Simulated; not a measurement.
Single run: ThSi$_{2}$Pt$_{2}$

Run with:

```bash
dft run input.yaml --threads 1 --pin off --max-ram 2560MiB --backend cpu --events-out ev --progress --plain --runs-dir out
```

input.yaml:

```yaml
crystal:
  lattice:
    - [0.0, 4.218062, 0.0]
    - [4.218062, 0.0, 0.0]
    - [2.109031, 2.109031, -4.849616]
  atoms:
    - { symbol: Si, position: [0.375, 0.375, 0.25] }
    - { symbol: Si, position: [0.625, 0.625, 0.75] }
    - { symbol: Pt, position: [0.75, 0.25, 0.5] }
    - { symbol: Pt, position: [0.25, 0.75, 0.5] }
    - { symbol: Th, position: [0.0, 0.0, 0.0] }
  symmetry: { tolerance: 0.0003 }
kpoints:
  mp_grid: { grid: [5, 5, 5], shift: [0, 0, 0] }
magnetization:
  spin_polarized: false
scf:
  occupations: { method: fermi_dirac }
  max_iter: 60
hamiltonian:
  pseudopotentials: { kind: paw }
  xc: r2scan
basis:
  ecutwfc: "30 meV"
output:
  forces: true
  stress: true
  eigenvalues: true
```

Origin of the cell: a database entry, scaled a little.

Output:

```
Error: inconsistent input (basis.ecutwfc, kpoints): the smallest per-k basis holds n_pw = 0 plane waves (k-point 1, counted from 0 among those solved) but the deck needs at least 29 band(s) per channel, and no run solves more bands than the smallest per-k basis has plane waves; raise basis.ecutwfc until the smallest per-k basis, which caps the automatic band count, holds at least 29 plane waves
```

Why did it fail?

It holds a cutoff in the wrong unit: `basis.ecutwfc` typed as "30 meV". The input was rejected before any iteration.

The run behind this (5 atoms in its input) lasted 0.28 s of wall time on one thread of Arm Neoverse V2, with a peak memory of 0.09 GiB. The host was shared, so the time is rough. The program was a development build.
